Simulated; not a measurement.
Input and command of a calculation (plane waves; scalar-relativistic PAW potentials unless the input names others):

```yaml
crystal:
  lattice:
    - [-1.495305, 1.686195, 2.91565]
    - [1.495305, -1.686195, 2.91565]
    - [1.495305, 1.686195, -2.91565]
  atoms:
    - { symbol: Sn, position: [0.0, 0.0, 0.0], spin: 2.0 }
basis:
  ecutwfc: 420
kpoints:
  mp_grid: { grid: [20, 20, 20] }
hamiltonian:
  xc: pbe
scf:
  occupations: { method: gaussian, width: 0.15 }
  max_iter: 80
output:
  forces: true
  eigenvalues: true
  stress: true
```

```bash
dft run input.yaml --threads 1 --pin off --max-ram 2560MiB --backend cpu --events-out ev --progress --plain --runs-dir out
```

**Question.** Will this input run?

**Answer.** The program refuses it, because of a moment without spin polarisation (crystal.atoms[0].spin: not typed → 2.0). Without that key it is accepted.

Abridged log:
```
Error: inconsistent input (magnetization.spin_polarized): false but per-atom `spin:`, `per_species`, `initial_magnetization`, `magnetic_field`, or `spin_locking` is set
```